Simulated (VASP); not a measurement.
# NiO2 (P-3m1) in VASP: a series of runs, part 2 of 2

VASP 6.6.1.

## (3) Relaxation of cell and atoms, PBE, collinear spin, ferromagnetic start, target pressure 5 GPa, at which the enthalpy is minimised

Input file INCAR:

```
SYSTEM = NiO2
PREC     = Accurate       ! precision mode
ENCUT    = 600            ! plane-wave cutoff, eV
EDIFF    = 1E-6           ! SCF threshold, eV
ISMEAR   = -1             ! smearing method
SIGMA    = 0.05           ! smearing width, eV
LREAL    = .False.        ! projectors in reciprocal space
LASPH    = .True.         ! aspherical terms in the spheres
NELM     = 150            ! most SCF steps
ALGO     = Fast           ! electronic algorithm
ISIF     = 3              ! what is computed and relaxed
LWAVE    = .False.        ! write WAVECAR
LCHARG   = .False.        ! write CHGCAR
ISPIN    = 2              ! spin polarisation
MAGMOM   = 1 0 0          ! initial moments
LORBIT   = 11             ! projections on sites
LMAXMIX  = 4              ! l up to which the mixer works
GGA      = PE             ! functional
IBRION   = 2              ! ionic algorithm
NSW      = 60             ! ionic steps
EDIFFG   = -0.02          ! ionic threshold
PSTRESS  = 50
```

Input file KPOINTS:

```
Automatic mesh
0
Gamma
  8 8 5
  0 0 0
```

Input file POSCAR:

```
NiO2
1.0
    2.7987818650      0.0000000000      0.0000000000
   -1.3993909325      2.4238161948      0.0000000000
    0.0000000000      0.0000000000      4.6182730000
Ni O
1 2
Direct
    0.0000000000      0.0000000000      0.5000000000
    0.3333333333      0.6666666667      0.2939610000
    0.6666666667      0.3333333333      0.7060390000
```

Potentials or basis: VASP PAW PBE potentials, release 64 (Ni, O).

Run with:

```sh
$ cat potpaw_PBE.64/Ni/POTCAR potpaw_PBE.64/O/POTCAR > POTCAR
$ mpirun -np 1 vasp_std > vasp.out
```

Wall time 8.7 min (1 thread of AMD EPYC 7R43 (Zen 3), shared host); peak memory 0.17 GiB.

It converged, with:

```yaml
Free_energy: -17.4129 eV
Relaxed_volume: 9.65 Å³/atom
Relaxed_cell: a = 2.806 Å, b = 2.806 Å, c = 4.245 Å, α = 90.00°, β = 90.00°, γ = 120.00°
Space_group_after_relaxing_to_0.05_Å: P-3m1 (No. 164)
Energy_change_on_relaxing_the_enthalpy_is_what_falls: +13.1 meV/atom
Ionic_steps: 13
Pressure_after_relaxing: 5.0 GPa
Largest_force_after_relaxing: 0.010 eV/Å
Band_gap_on_the_k_mesh: 0.86 eV, indirect (least direct gap 1.05 eV)
Net_moment: 0.00 μB per cell
Valence_electrons_inside_the_program's_atomic_spheres: Ni 9.51; O 4.92
```

Forces in eV/Å, atoms in the order of the input:
```
Ni   0.000  0.000  0.000
O    0.000  0.000  0.010
O    0.000  0.000 -0.010
```

Stress tensor (GPa, compression positive):
```
5.04 0.00 0.00
0.00 5.04 0.00
0.00 0.00 4.83
```

Step by step:
```tsv
step	energy change (eV)	largest force (eV/Å)	pressure (GPa)	volume (Å³)
1	0.0000	0.0262	3.36	31.33
2	0.0104	0.2428	5.75	30.85
3	0.0137	0.2941	6.41	30.73
4	0.0141	0.2952	6.32	30.63
5	0.0162	0.2983	6.31	30.34
6	0.0246	0.3082	6.18	29.73
7	0.0632	0.3353	6.98	28.49
8	0.0409	0.3355	6.41	29.10
9	0.0315	0.0326	2.95	29.27
10	0.0324	0.0520	3.60	29.23
11	0.0368	0.0061	4.45	29.02
12	0.0406	0.0220	4.99	28.90
13	0.0392	0.0104	4.97	28.94
```

Final structure:
```cif
data_structure
_symmetry_space_group_name_H-M 'P 1'
_symmetry_Int_Tables_number 1
_cell_length_a 2.8058
_cell_length_b 2.8058
_cell_length_c 4.2447
_cell_angle_alpha 90.000
_cell_angle_beta 90.000
_cell_angle_gamma 120.000
_cell_volume 28.94
loop_
_atom_site_label
_atom_site_type_symbol
_atom_site_fract_x
_atom_site_fract_y
_atom_site_fract_z
_atom_site_occupancy
Ni1 Ni 0.00000 0.00000 0.50000 1
O1 O 0.33333 0.66667 0.27745 1
O2 O 0.66667 0.33333 0.72255 1
```

Levels at points of the mesh, in eV from the valence-band top:
Spin up:
```tsv
k point	band 7	band 8	band 9	band 10	band 11	band 12	band 13	band 14	band 15	band 16
(0.00, 0.00, 0.00)	-2.23	-1.10	-1.10	-0.57	-0.41	2.06	2.06	7.95	11.11	16.77
(0.50, 0.00, 0.00)	-2.90	-2.45	-1.87	-1.76	-1.11	1.44	2.10	12.71	13.24	14.94
```
Spin down:
| k point | band 8 | band 9 | band 10 | band 11 | band 12 | band 13 | band 14 | band 15 |
| --- | --- | --- | --- | --- | --- | --- | --- | --- |
| (0.00, 0.00, 0.00) | -1.10 | -1.10 | -0.57 | -0.41 | 2.06 | 2.06 | 7.95 | 11.11 |
| (0.50, 0.00, 0.00) | -2.45 | -1.87 | -1.76 | -1.11 | 1.44 | 2.10 | 12.71 | 13.24 |

Caveat: the cell is relaxed towards a set pressure, so the enthalpy falls and the energy may rise; an odd mesh through Γ misses points on the zone boundary, where band edges often lie.

## (4) Relaxation of cell and atoms, PBE, collinear spin, ferromagnetic start, target pressure 10 GPa, at which the enthalpy is minimised

INCAR, as its differences from that of step 3:

```diff
@@ -21,2 +21,2 @@
 EDIFFG   = -0.02          ! ionic threshold
-PSTRESS  = 50
+PSTRESS  = 100
```

KPOINTS is that of step 3.

POSCAR is that of step 3.

Run with:

```sh
$ cat potpaw_PBE.64/Ni/POTCAR potpaw_PBE.64/O/POTCAR > POTCAR
$ mpirun -np 1 vasp_std > vasp.out
```

Run time: 6.8 min. Hardware: 1 thread of AMD EPYC 7R43 (Zen 3), shared host; peak memory 0.18 GiB.

It converged, with:

```
Free energy                                            : -17.3380 eV
Relaxed volume                                         : 9.08 Å³/atom
Relaxed cell                                           : a = 2.793 Å, b = 2.793 Å, c = 4.031 Å, α = 90.00°, β = 90.00°, γ = 120.00°
Space group after relaxing (to 0.05 Å)                 : P-3m1 (No. 164)
Energy change on relaxing (the enthalpy is what falls) : +38.0 meV/atom
Ionic steps                                            : 10
Pressure after relaxing                                : 9.8 GPa
Band gap on the k mesh                                 : 0.81 eV, indirect (least direct gap 0.97 eV)
Net moment                                             : 0.00 μB per cell
Valence electrons inside the program's atomic spheres  : Ni 9.55; O 4.93
```

Forces in eV/Å, atoms in the order of the input:
```
Ni   0.000  0.000  0.000
O    0.000  0.000 -0.003
O    0.000  0.000  0.003
```

Step by step:
```tsv
step	energy change (eV)	largest force (eV/Å)	pressure (GPa)	volume (Å³)
1	0.0000	0.0262	3.36	31.33
2	0.1101	0.9530	17.20	29.41
3	0.0449	0.5376	10.92	30.21
4	0.0533	0.4406	10.95	29.54
5	0.1138	0.1782	13.88	27.55
6	0.1483	0.0766	14.82	26.92
7	0.1187	0.7946	-1.07	28.00
8	0.1170	0.2176	9.28	27.26
9	0.1146	0.0410	9.88	27.22
10	0.1141	0.0026	9.78	27.23
```

Final structure:
```
Ni O
1.0
     2.79271    0.00000    0.00000
    -1.39636    2.41856    0.00000
     0.00000    0.00000    4.03147
Ni O
1 2
Direct
  0.00000 0.00000 0.50000
  0.33333 0.66667 0.26631
  0.66667 0.33333 0.73369
```

Levels at points of the mesh, in eV from the valence-band top:
Spin up:
| k point | band 7 | band 8 | band 9 | band 10 | band 11 | band 12 | band 13 | band 14 | band 15 | band 16 |
| --- | --- | --- | --- | --- | --- | --- | --- | --- | --- | --- |
| (0.00, 0.00, 0.00) | -2.34 | -1.19 | -1.19 | -0.68 | -0.24 | 1.97 | 1.97 | 8.16 | 11.05 | 18.01 |
| (0.50, 0.00, 0.00) | -3.11 | -2.80 | -1.97 | -1.87 | -1.18 | 1.36 | 2.10 | 12.86 | 13.22 | 15.59 |
Spin down:
| k point | band 7 | band 8 | band 9 | band 10 | band 11 | band 12 | band 13 | band 14 | band 15 | band 16 |
| --- | --- | --- | --- | --- | --- | --- | --- | --- | --- | --- |
| (0.00, 0.00, 0.00) | -2.34 | -1.19 | -1.19 | -0.68 | -0.24 | 1.97 | 1.97 | 8.16 | 11.05 | 18.01 |
| (0.50, 0.00, 0.00) | -3.11 | -2.80 | -1.97 | -1.87 | -1.18 | 1.36 | 2.10 | 12.86 | 13.22 | 15.59 |

Caveat: the cell is relaxed towards a set pressure, so the enthalpy falls and the energy may rise; an odd mesh through Γ misses points on the zone boundary, where band edges often lie.

## (5) Relaxation of cell and atoms, PBE, collinear spin, ferromagnetic start, target pressure 20 GPa, at which the enthalpy is minimised

INCAR, as its differences from that of step 4:

```diff
@@ -21,2 +21,2 @@
 EDIFFG   = -0.02          ! ionic threshold
-PSTRESS  = 100
+PSTRESS  = 200
```

KPOINTS is that of step 4.

POSCAR is that of step 4.

Run with:

```sh
$ cat potpaw_PBE.64/Ni/POTCAR potpaw_PBE.64/O/POTCAR > POTCAR
$ mpirun -np 1 vasp_std > vasp.out
```

It took 7.2 min on 1 thread of AMD EPYC 7R43 (Zen 3), shared host; peak memory 0.18 GiB.

Results (log left out):

```
Free energy                                            : -17.1561 eV
Relaxed volume                                         : 8.41 Å³/atom
Relaxed cell                                           : a = 2.769 Å, b = 2.769 Å, c = 3.798 Å, α = 90.00°, β = 90.00°, γ = 120.00°
Space group after relaxing (to 0.05 Å)                 : P-3m1 (No. 164)
Energy change on relaxing (the enthalpy is what falls) : +98.7 meV/atom
Ionic steps                                            : 10
Pressure after relaxing                                : 19.9 GPa
Largest force after relaxing                           : 0.007 eV/Å
Band gap on the k mesh                                 : 0.75 eV, indirect (least direct gap 0.92 eV)
Net moment                                             : 0.00 μB per cell
Valence electrons inside the program's atomic spheres  : Ni 9.63; O 4.94
```

Forces in eV/Å, atoms in the order of the input:
```
Ni   0.000  0.000  0.000
O    0.000  0.000  0.007
O    0.000  0.000 -0.007
```

Stress tensor (GPa, compression positive):
```
19.90  0.00  0.00
 0.00 19.90  0.00
 0.00  0.00 20.03
```

Step by step:
```
step  energy change (eV)  largest force (eV/Å)  pressure (GPa)  volume (Å³)
   1              0.0000                0.0262            3.36        31.33
   2              0.6420                2.7572           47.88        26.66
   3              0.1520                1.1269           19.98        29.10
   4              0.1673                0.7830           20.75        27.98
   5              0.3726                0.0934           26.43        25.09
   6              0.2555                0.9300            7.40        25.99
   7              0.2779                0.5484           16.31        25.56
   8              0.3180                0.2103           21.92        25.07
   9              0.2951                0.0207           20.01        25.22
  10              0.2960                0.0073           19.94        25.22
```

Final structure:
```
Ni O
1.0
     2.76898    0.00000    0.00000
    -1.38449    2.39801    0.00000
     0.00000    0.00000    3.79753
Ni O
1 2
Direct
  0.00000 0.00000 0.50000
  0.33333 0.66667 0.25296
  0.66667 0.33333 0.74704
```

Levels at points of the mesh, in eV from the valence-band top:
Spin up:
```tsv
k point	band 7	band 8	band 9	band 10	band 11	band 12	band 13	band 14	band 15	band 16
(0.00, 0.00, 0.00)	-2.52	-1.32	-1.32	-0.84	-0.06	1.82	1.82	8.46	10.93	19.38
(0.50, 0.00, 0.00)	-3.48	-3.32	-2.12	-2.03	-1.28	1.26	2.12	13.07	13.21	16.37
```
Spin down:
| k point | band 8 | band 9 | band 10 | band 11 | band 12 | band 13 | band 14 | band 15 |
| --- | --- | --- | --- | --- | --- | --- | --- | --- |
| (0.00, 0.00, 0.00) | -1.32 | -1.32 | -0.84 | -0.06 | 1.82 | 1.82 | 8.46 | 10.93 |
| (0.50, 0.00, 0.00) | -3.32 | -2.12 | -2.03 | -1.28 | 1.26 | 2.12 | 13.07 | 13.21 |

Caveat: the cell is relaxed towards a set pressure, so the enthalpy falls and the energy may rise; the volume moved by over 15 % at a fixed basis, so the end points are rough; an odd mesh through Γ misses points on the zone boundary, where band edges often lie.

## (6) Overview

```csv
cell,target pressure,gap on the mesh (eV),pressure (GPa),moment (μB),largest force (eV/Å)
relaxed to 2 GPa,2 GPa,0.94,2.0,0.00,-
relaxed to 5 GPa,5 GPa,0.86,5.0,0.00,0.01
relaxed to 10 GPa,10 GPa,0.81,9.8,0.00,-
relaxed to 20 GPa,20 GPa,0.75,19.9,0.00,0.01
```

Alike in all rows: task relaxation of cell and atoms; level PBE; potentials or basis VASP PAW PBE potentials, release 64 (Ni, O); spin collinear, ferromagnetic start; k mesh 8 × 8 × 5; cutoff (eV) 600; smearing fermi-dirac 0.05 eV.

Caveats: the cell is relaxed towards a set pressure, so the enthalpy falls and the energy may rise; an odd mesh through Γ misses points on the zone boundary, where band edges often lie; the volume moved by over 15 % at a fixed basis, so the end points are rough (some runs).

Absolute energies hang on the potentials; compare differences alone.
